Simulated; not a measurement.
Wanted: the native input for a run.

```
Task                              : relaxation of the atoms
Functional                        : PBE
Dispersion                        : D3(BJ)-ATM
Potentials or basis               : built-in PAW
Cutoff                            : 420 eV (not typed: the program's choice for these potentials)
k mesh                            : 9 × 9 × 1
Occupations                       : fermi-dirac, width 0.05 eV
Spin                              : no spin polarisation
Boundary along the surface normal : dipole_correction
Atoms held (counted from 0)       : [0, 1, 2]
Miller                            : [0, 0, 1]
Bulk formula                      : CuCl2
```

The system is CuCl2, a slab with vacuum.

```xyz
6
Lattice="3.2995 0.0000 0.0000 -1.6498 3.4519 0.0000 0.0000 0.0000 23.4240" Properties=species:S:1:pos:R:3 pbc="T T T"
Cl    0.0000    0.6168    7.5000
Cu    0.0000    3.2677    8.8247
Cl    1.6497    2.4668   10.1494
Cl    1.6497    0.4327   13.2746
Cu    1.6498    3.0836   14.5993
Cl    0.0000    2.2826   15.9240
```

The cell isn't the ideal one: the (0 0 1) slab of CuCl2, cut from the database cell, not relaxed.

The input as run:

input.yaml

```yaml
crystal:
  lattice:
    - [3.2995, 0.0, 0.0]
    - [-1.64975, 3.4519, 0.0]
    - [0.0, 0.0, 23.424001068]
  atoms:
    - { symbol: Cl, position: [0.0893452345, 0.178690469, 0.3201844116] }
    - { symbol: Cu, position: [0.4733262841, 0.9466525682, 0.3767373263] }
    - { symbol: Cl, position: [0.8573073336, 0.7146146673, 0.433290241] }
    - { symbol: Cl, position: [0.5626715186, 0.1253430372, 0.566709759] }
    - { symbol: Cu, position: [0.9466525682, 0.8933051363, 0.6232626737] }
    - { symbol: Cl, position: [0.3306336177, 0.6612672354, 0.6798155884] }
hamiltonian:
  xc: pbe
  pseudopotentials: { kind: paw }
  dispersion: d3bjatm
kpoints:
  mp_grid: { grid: [9, 9, 1] }
scf:
  occupations: { method: fermi_dirac, width: 0.05 }
output:
  forces: true
  eigenvalues: true
relax:
  f_tol: 0.02
  max_steps: 40
  constraints: [{ sites: [0, 1, 2] }]
efield:
  axis: 3
  dipole_correction: true
  ramp_width: 0.04
```

Potentials or basis: built-in PAW.

Run with:

```bash
$ dft run input.yaml --threads 4 --pin off --max-ram 11264MiB --backend cpu --events-out ev --progress --plain --runs-dir out
```

It gave:

```yaml
Energy_gained_by_relaxing: 4.9 meV/atom
Ionic_steps: 6
Largest_force_after_relaxing: 0.285 eV/Å
Band_gap_on_the_k_mesh: none (metal or under the smearing width)
Work_function_of_the_upper_face: 6.45 eV
Work_function_of_the_lower_face: 6.40 eV
Dipole_across_the_slab: -0.003 e·Å
```

Caveat: the run has no spin polarisation; semilocal functionals often make such compounds metallic where correlation or magnetic order opens a gap, which also shifts bond lengths.

Run time: 60 s on 4 threads of Arm Neoverse V1, with other jobs on the host, peak memory 0.66 GiB.
